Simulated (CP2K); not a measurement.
# Fe (Fmmm) in CP2K: relaxation of cell and atoms with LDA

Aim: the relaxation of cell and atoms of Fe with LDA.

All numbers are computed with CP2K 2026.2; they aren't measurements. Logs are shortened: lines on timing, memory, paths and dates and some standing lists are left out, and cuts for length are marked.

### 1 The crystal as given

The structure is orthorhombic, space group Fmmm (No. 69). The conventional cell has a = 2.997 Å, b = 3.883 Å, c = 3.930 Å, α = 90.00°, β = 90.00°, γ = 90.00°. Fe (site symmetry mmm) has 12 Fe at 2.45 to 2.76 Å as nearest neighbours.

### 2 Relaxation of cell and atoms, LDA, collinear spin, ferromagnetic start

fe_vcrelax.inp reads:

```
&GLOBAL
  PROJECT fe_vcrelax
  RUN_TYPE CELL_OPT
  PRINT_LEVEL LOW
&END GLOBAL
&FORCE_EVAL
  METHOD QS
  STRESS_TENSOR ANALYTICAL
  &DFT
    BASIS_SET_FILE_NAME BASIS_MOLOPT_UZH
    POTENTIAL_FILE_NAME GTH_POTENTIALS
    UKS T
    MULTIPLICITY 5
    &MGRID
      CUTOFF 500
      REL_CUTOFF 60
      NGRIDS 5
    &END MGRID
    &QS
      METHOD GPW
      EPS_DEFAULT 1.0E-10
      EXTRAPOLATION USE_PREV_P
    &END QS
    &KPOINTS
      SCHEME MONKHORST-PACK 10 10 10
      GAMMA_CENTERED T
    &END KPOINTS
    &SCF
      SCF_GUESS ATOMIC
      EPS_SCF 5.0E-6
      MAX_SCF 150
      ADDED_MOS 11 15
      CHOLESKY OFF
      EPS_EIGVAL 1.0E-7
      &DIAGONALIZATION ON
        ALGORITHM STANDARD
      &END DIAGONALIZATION
      &MIXING ON
        METHOD PULAY_MIXING
        ALPHA 0.4
        BETA 1.5
        NBUFFER 5
      &END MIXING
      &SMEAR ON
        METHOD FERMI_DIRAC
        ELECTRONIC_TEMPERATURE 116.05
      &END SMEAR
    &END SCF
    &XC
      &XC_FUNCTIONAL
        &LDA_X
        &END LDA_X
        &LDA_C_PW
        &END LDA_C_PW
      &END XC_FUNCTIONAL
    &END XC
    &PRINT
      &KPOINTS ON
      &END KPOINTS
      &MULLIKEN ON
        &EACH
          CELL_OPT 0
        &END EACH
        ADD_LAST NUMERIC
      &END MULLIKEN
      &MO ON
        ENERGIES T
        OCCUPATION_NUMBERS T
        &EACH
          QS_SCF 0
          CELL_OPT 0
        &END EACH
        ADD_LAST NUMERIC
      &END MO
      &LOWDIN ON
        &EACH
          CELL_OPT 0
        &END EACH
        ADD_LAST NUMERIC
      &END LOWDIN
      &HIRSHFELD ON
        SHAPE_FUNCTION DENSITY
        &EACH
          CELL_OPT 0
        &END EACH
        ADD_LAST NUMERIC
      &END HIRSHFELD
    &END PRINT
  &END DFT
  &SUBSYS
    &CELL
      A 2.7626058939 0.0000000000 0.0000000000
      B 1.3978245350 2.0379024590 0.0000000000
      C 1.3647813589 0.1656589079 2.0311581816
      PERIODIC XYZ
    &END CELL
    &COORD
      SCALED
      Fe  0.0000000000 0.0000000000 0.0000000000
    &END COORD
    &KIND Fe
      BASIS_SET TZVP-MOLOPT-PBE-GTH-q16
      POTENTIAL GTH-PADE-q16
      MAGNETIZATION 3.0
    &END KIND
    &PRINT
      &ATOMIC_COORDINATES ON
      &END ATOMIC_COORDINATES
      &CELL ON
      &END CELL
    &END PRINT
  &END SUBSYS
  &PRINT
    &FORCES ON
    &END FORCES
    &STRESS_TENSOR ON
    &END STRESS_TENSOR
  &END PRINT
&END FORCE_EVAL
&MOTION
  &CELL_OPT
    OPTIMIZER BFGS
    MAX_ITER 40
    MAX_FORCE [eV*angstrom^-1] 0.03
    RMS_FORCE [eV*angstrom^-1] 0.03
    MAX_DR 1.0E-2
    RMS_DR 1.0E-2
    EXTERNAL_PRESSURE [bar] 0.0
    PRESSURE_TOLERANCE [bar] 500
    KEEP_SPACE_GROUP T
  &END CELL_OPT
  &PRINT
    &TRAJECTORY ON
    &END TRAJECTORY
    &CELL ON
    &END CELL
    &FORCES ON
    &END FORCES
    &STRESS ON
    &END STRESS
    &RESTART OFF
    &END RESTART
    &RESTART_HISTORY OFF
    &END RESTART_HISTORY
  &END PRINT
&END MOTION
```

Potentials or basis: GTH_POTENTIALS Fe GTH-PADE-q16; TZVP-MOLOPT-PBE-GTH basis.

Command:

```bash
OMP_NUM_THREADS=1 cp2k.psmp -i fe_vcrelax.inp -o fe_vcrelax.out
```

fe_vcrelax.out:

```text

 CP2K| version string:                                       CP2K version 2026.2
 CP2K| Input file name                                            fe_vcrelax.inp

 GLOBAL| Force Environment number                                              1
 GLOBAL| Basis set file name                                    BASIS_MOLOPT_UZH
 GLOBAL| Potential file name                                      GTH_POTENTIALS
 GLOBAL| MM Potential file name                                     MM_POTENTIAL
 GLOBAL| Coordinate file name                                      __STD_INPUT__
 GLOBAL| Method name                                                        CP2K
 GLOBAL| Project name                                                 fe_vcrelax
 GLOBAL| Run type                                                       CELL_OPT
 GLOBAL| FFT library                                                       FFTW3
 GLOBAL| Diagonalization library                                       ScaLAPACK
[... 7 lines left out ...]
 GLOBAL| CPU model name                                                  UNKNOWN

 CELL| Volume [angstrom^3]:                                            11.435261
 CELL| Vector a [angstrom]:       2.763     0.000     0.000   |a| =     2.762606
 CELL| Vector b [angstrom]:       1.398     2.038     0.000   |b| =     2.471226
 CELL| Vector c [angstrom]:       1.365     0.166     2.031   |c| =     2.452687
 CELL| Angle (b,c), alpha [degree]:                                    68.256930
 CELL| Angle (a,c), beta  [degree]:                                    56.189817
 CELL| Angle (a,b), gamma [degree]:                                    55.553253
 CELL| Numerically orthorhombic:                                              NO
 CELL| Periodicity                                                           XYZ

 CELL_REF| Volume [angstrom^3]:                                        11.435261
 CELL_REF| Vector a [angstrom     2.763     0.000     0.000   |a| =     2.762606
 CELL_REF| Vector b [angstrom     1.398     2.038     0.000   |b| =     2.471226
 CELL_REF| Vector c [angstrom     1.365     0.166     2.031   |c| =     2.452687
 CELL_REF| Angle (b,c), alpha [degree]:                                68.256930
 CELL_REF| Angle (a,c), beta  [degree]:                                56.189817
 CELL_REF| Angle (a,b), gamma [degree]:                                55.553253
 CELL_REF| Numerically orthorhombic:                                          NO
 CELL_REF| Periodicity                                                       XYZ
[... 9 lines left out ...]
 TOTAL NUMBERS AND MAXIMUM NUMBERS

  Total number of            - Atomic kinds:                                   1
                             - Atoms:                                          1
                             - Shell sets:                                     1
                             - Shells:                                        11
                             - Primitive Cartesian functions:                  6
                             - Cartesian basis functions:                     41
                             - Spherical basis functions:                     35

  Maximum angular momentum of- Orbital basis functions:                        3
[... 1006 lines left out ...]
     3 Pulay/Diag. 0.40E+00   13.1     0.00055215      -123.5405167932  5.68E-03
     4 Pulay/Diag. 0.40E+00   12.9     0.00054415      -123.5416883225 -1.17E-03
     5 Pulay/Diag. 0.40E+00   13.0     0.00005409      -123.5378359386  3.85E-03
     6 Pulay/Diag. 0.40E+00   13.4     0.00001130      -123.5381817058 -3.46E-04
     7 Pulay/Diag. 0.40E+00   13.1     0.00000246      -123.5380971211  8.46E-05
[... 498 lines left out ...]
 OPT|
 OPT| RMS step size                                                 0.0013770505
 OPT| Convergence limit for RMS step size                           0.0100000000
 OPT| RMS step size is converged                                             YES
 OPT|
 OPT| Maximum gradient                                              0.0002438400
 OPT| Convergence limit for maximum gradient                        0.0005834072
 OPT| Maximum gradient is converged                                          YES
 OPT|
 OPT| RMS gradient                                                  0.0001169562
 OPT| Convergence limit for RMS gradient                            0.0005834072
 OPT| RMS gradient is converged                                              YES
 OPT|
 OPT| Pressure deviation [bar]                                   -168.2603294076
 OPT| Pressure tolerance [bar]                                    500.0000000000
 OPT| Pressure is converged                                                  YES
 OPT| **************************************************************************

 *******************************************************************************
 ***                    GEOMETRY OPTIMIZATION COMPLETED                      ***
 *******************************************************************************

 write_final_structure: Optimization converged, writing XYZ file gladly:
  fe_vcrelax-FINAL-1_12.xyz

 write_final_structure: Optimization converged, writing CIF file gladly:
  fe_vcrelax-FINAL-1_12.cif

 write_final_structure: Done!

                    Reevaluating energy at the minimum

 CELL| Volume [angstrom^3]:                                            10.559139
 CELL| Vector a [angstrom]:       2.799     0.000     0.000   |a| =     2.799053
 CELL| Vector b [angstrom]:       1.375     1.940     0.000   |b| =     2.378014
 CELL| Vector c [angstrom]:       1.385     0.022     1.944   |c| =     2.387193
 CELL| Angle (b,c), alpha [degree]:                                    69.953487
 CELL| Angle (a,c), beta  [degree]:                                    54.538463
 CELL| Angle (a,b), gamma [degree]:                                    54.678534
 CELL| Numerically orthorhombic:                                              NO
 CELL| Periodicity                                                           XYZ
[... 421 lines left out ...]
 MO|     20               2.756149              74.998641               0.000000
 MO|     21               2.798731              76.157357               0.000000
 MO| Sum:                                                               7.000000
 MO| E(Fermi):            0.536954 a.u.         14.611271 eV
 MO| Band gap:            0.031244 a.u.          0.850186 eV

 [... the levels of further k-points ...]

  Integrated spin density:                                          2.1320003276
  Integrated absolute spin density:                                 2.2143742135

 !-----------------------------------------------------------------------------!
                     Mulliken Population Analysis

 #  Atom  Element  Kind  Atomic population (alpha,beta) Net charge  Spin moment
       1     Fe       1         9.066000     6.934000     0.000000     2.132000
 # Total charge and spin        9.066000     6.934000     0.000000     2.132000

 !-----------------------------------------------------------------------------!

 !-----------------------------------------------------------------------------!
                           Hirshfeld Charges

  #Atom  Element  Kind  Ref Charge     Population       Spin moment  Net charge
      1       Fe     1      16.000    9.066   6.934            2.132      0.000

  Total Charge                                                            0.000
 !-----------------------------------------------------------------------------!

 LOWDIN POPULATION ANALYSIS

 #  Atom  Element  Kind  Atomic population (alpha,beta) Net charge  Spin moment
       1     Fe       1         9.066000     6.934000     0.000000     2.132000
 # Total charge and spin        9.066000     6.934000     0.000000     2.132000

 ENERGY| Total FORCE_EVAL ( QS ) energy [hartree]           -123.538156858840011
```

Run time: 43 min. Hardware: 1 thread of Arm Neoverse V2, shared host; peak memory 0.45 GiB.

What came out:

```yaml
Free_energy: -3361.6442 eV
Energy_gained_by_relaxing: 62.2 meV/atom
Ionic_steps: 14
Pressure_after_relaxing: -0.1 GPa
Net_moment: 2.13 μB per cell
Absolute_moment: 2.21 μB per cell
Site_moments: Fe +2.13 μB
```

Stress tensor (GPa, compression positive):
```
-2.50  1.85  1.12
 1.85  1.44 -1.27
 1.12 -1.27  0.83
```

The path:
```csv
step,energy change (eV),largest force (eV/Å),volume (Å³)
1,0.0000,0.0000,11.44
2,-0.0073,0.0000,11.36
3,-0.0441,0.0000,10.39
4,-0.0471,0.0000,10.58
5,-0.0475,0.0000,10.55
6,-0.0490,0.0000,10.47
7,-0.0517,0.0000,10.41
8,0.0337,0.0000,9.88
9,-0.0586,0.0000,10.39
10,-0.0605,0.0000,10.42
11,-0.0620,0.0000,10.53
12,-0.0621,0.0000,10.55
13,-0.0622,0.0000,10.56
14,-0.0622,0.0000,10.56
```

Caveat: more than 0.5 GPa of stress was left at the end, so the final cell isn't listed; the basis of atomic orbitals isn't converged, which shifts pressures, moduli and gaps.
